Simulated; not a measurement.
ScF$_{3}$: how the free axis answers a strain

ScF$_{3}$, Pm-3m, a = 4.030 Å. The structure is a COD entry; whether it is the stable form wasn't checked. The program: r2SCAN, PAW, 500 eV, Γ-centred 6×6×6 mesh on 4 atoms, Gaussian smearing 0.02 eV; no spin polarisation. Series: uniaxial strain along a, with b, c and atoms relaxed; x is the strain in per cent. y is the change of c in per cent of 4.030 Å.

```tsv
x (%)	y (%)
-3.0	0.22
-2.0	?
-1.0	0.07
0.0	0.00
1.0	-0.07
2.0	-0.13
3.0	-0.19
```

Problem. Fit y = c1 x + c2 x² to the other rows, say what c1 measures, and predict the missing y.

Solution. Least squares on the rows shown. y = −0.06847 x + 0.001654 x². So −c1 = 0.068 is Poisson's ratio for this pair of axes. At x = -2.0 the fit asked for gives 0.14 %. The run gave 0.14 %, the same to the digits shown.

Timing: 14 of the runs behind this (inputs of 4 atoms) took 7.1 to 71 s of wall time each (median 28 s), on one thread of Arm Neoverse N1. The hosts were shared, so the times are rough. The program was a development build.
